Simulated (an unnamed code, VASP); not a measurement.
# One calculation of YbH3, two programs

```
CELL_PARAMETERS angstrom
0.00000 2.54072 2.54072
2.54072 0.00000 2.54072
2.54072 2.54072 0.00000
ATOMIC_POSITIONS crystal
Yb 0.00000 0.00000 0.00000
H 0.75000 0.75000 0.75000
H 0.25000 0.25000 0.25000
H 0.50000 0.50000 0.50000
```

Alike in both runs: functional PBE; k mesh 6 × 6 × 6; occupations gaussian, width 0.1 eV; no spin polarisation.

The unnamed code relaxed the structure, and its values are those at the end. VASP's run is a single point on that final structure, the one shown.

|  | VASP | unnamed code |
| --- | --- | --- |
| version | VASP 6.6.1 | unnamed code |
| potentials or method | VASP PAW PBE potentials, release 64 (Yb, H) | scalar-relativistic, plane waves, PAW |
| plane-wave cutoff (eV) | 520 | 420 |
| valence electrons in the cell | 27 | 27 |

VASP gave:

```
gap on the k mesh at the Fermi level (eV) : none
pressure (GPa)                            : 0.1
```

Question: What did the unnamed code give for the same quantities?

Answer: gap on the k mesh at the Fermi level (eV): none; pressure (GPa): 0.0.

A gap of «none» marks a metal or a gap that the smearing closes.

Caveats: without U or exact exchange the f levels are misplaced, which can close gaps and shift moments and volumes. Spin polarisation is off, so any magnetic state and its effect on volume and gap are missing. Spin-orbit coupling is left out, which matters for the levels of Yb.

Run times:

- unnamed code: 3.3 s of wall time on 1 thread of an Intel Xeon 6975P-C (Granite Rapids), started by `dft run input.yaml --threads 1 --pin off --max-ram 2048MiB --backend cpu --events-out ev --progress --plain --runs-dir out`.

Each time is that of a single run on a host shared with other jobs, which can slow it. The unnamed code's time covers its whole relaxation, of 5 steps. The unnamed code was a development build. These times show the scale of the cost.
